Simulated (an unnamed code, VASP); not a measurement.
Two plane-wave programs on ZrB

```
Zr B
1.0
     0.00000    2.30291    2.30291
     2.30291    0.00000    2.30291
     2.30291    2.30291    0.00000
Zr B
1 1
Direct
  0.00000 0.00000 0.00000
  0.50000 0.50000 0.50000
```

Alike in both runs: task single point; functional LDA; k mesh 16 × 16 × 16; occupations gaussian, width 0.1 eV; no spin polarisation.

|  | VASP | unnamed code |
| --- | --- | --- |
| version | VASP 6.6.1 | unnamed code |
| potentials or method | VASP PAW LDA potentials, release 64 (Zr_sv, B) | scalar-relativistic, plane waves, PAW |
| plane-wave cutoff (eV) | 520 | 420 |
| valence electrons in the cell | 15 | 15 |

The unnamed code gave:

- gap on the k mesh at the Fermi level (eV): none
- pressure (GPa): 33.4

Q: Which values does VASP return?

A: gap on the k mesh at the Fermi level (eV): none; pressure (GPa): 33.8.

A gap of «none» marks a metal or a gap that the smearing closes.

Caveats: so large a pressure means that the cell lies far from this level's equilibrium, or that cutoff or potentials fall short (VASP).
